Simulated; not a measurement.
Clean, relaxed (001) surface of Si2Mo, space group I4/mmm (No. 139) (top face towards +c; atoms held fixed, by place in the list: 1, 2, 3):

```yaml
crystal:
  lattice:
    - [3.19007, 0.00000, 0.00000]
    - [0.00000, 3.19007, 0.00000]
    - [0.00000, 0.00000, 23.49082]
  atoms:
    - { symbol: Si, position: [0.00000, 0.00000, 0.36184] }
    - { symbol: Mo, position: [0.50000, 0.50000, 0.41676] }
    - { symbol: Si, position: [0.00000, 0.00000, 0.47168] }
    - { symbol: Si, position: [0.50000, 0.50000, 0.52523] }
    - { symbol: Mo, position: [0.00000, 0.00000, 0.58079] }
    - { symbol: Si, position: [0.50000, 0.50000, 0.63164] }
```

Computed with DFT PBEsol, scalar-relativistic, plane waves, PAW. Plane waves to 420 eV, a k mesh through Γ of 9×9×1 on the computed 6-atom cell and Gaussian smearing (0.10 eV); no spin polarisation. A dipole correction removes the field between periodic images along c.

O (atom) is put at the bridge (Si-Si) at (0.00, 0.50) site, one adsorbate per 10.2 Å², and relaxed. The adsorption energy is E(slab + adsorbate) − E(slab) − E(free adsorbate, spin-polarised where open-shell). Heights count from the highest slab atom after relaxation. Bonded neighbours lie within 1.25 times the sum of covalent radii (1.35 for H) and, on that scale, within 12 % of the closest. With the adsorbate the cell is lengthened along c to keep the vacuum.

Q: How strongly does it bind, and where does its anchoring atom end?

A: -6.18 eV; at (0.00, 0.50), 2 bonded neighbours (Si).

Q: How high does its anchoring atom sit over the highest slab atom, and what is the shortest contact with the surface?

A: 0.83 Å; O–Si 1.80 Å.

Q: The clean face has a work function of 4.47 eV. How does the adsorbate change it?

A: By +0.79 eV.

Each end is the local minimum or symmetric point that its start leads to. The slab is only 6.5 Å thick, so the energies aren't converged with thickness.

Spin polarisation was left out, and a magnetic state may lie lower.

Wall time of the runs, where recorded: PBEsol relaxation (4 runs, 6 to 7 atoms), 18 s to 2.7 min each on one thread; PBEsol single point, 2.3 min on 4 threads; PBEsol cell relaxation (3 atoms), 3.2 min on one thread. They ran on various Arm Neoverse and Intel Xeon processors (where recorded). Launch command of the longest: `dft run input.yaml --threads 1 --pin off --max-ram 2560MiB --backend cpu --events-out ev --progress --plain --runs-dir out`. Each time covers all that its run computed. Some hosts were shared with other jobs. The program was a development build.
